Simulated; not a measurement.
# CuPd: equation of state with HSE06

The system is CuPd.

```xyz
2
Lattice="1.3546 0.7821 4.2190 -1.3546 0.7821 4.2190 0.0000 -1.5641 4.2190" Properties=species:S:1:pos:R:3 pbc="T T T"
Pd    0.0000    0.0000    6.3284
Cu    0.0000    0.0000    0.0000
```

The cell comes from a database or a generator and needn't be the stable form of this composition.

```yaml
Program: an electronic-structure code
Task: equation of state
Functional: HSE06
Potentials_or_basis: built-in PAW
Cutoff: 420 eV
Density_cutoff: 1680 eV
k_mesh: 8 × 8 × 8
Occupations: fermi-dirac, width 0.05 eV
Spin: no spin polarisation
```

```yaml
Equilibrium_volume: 13.64 Å³/atom
Bulk_modulus_at_fixed_shape_and_positions: 151 GPa
Pressure_derivative_of_the_bulk_modulus: 5.4
```

Energy against volume, from the lowest point:
```csv
volume (Å³/atom),energy (meV/atom)
12.604,44.21
12.872,23.26
13.140,9.47
13.408,1.96
13.676,0.00
13.945,2.95
14.213,10.19
```

All runs of the series together: 3.9 min on 2 threads of AMD EPYC 7R13 Processor (Zen 3) (shared host).

Caveat: the cell was scaled at fixed shape and fractional positions, which overstates the stiffness of a crystal with free parameters, most of all of layers and chains; the PAW data sets were made with another functional, which shifts forces and pressure a little.
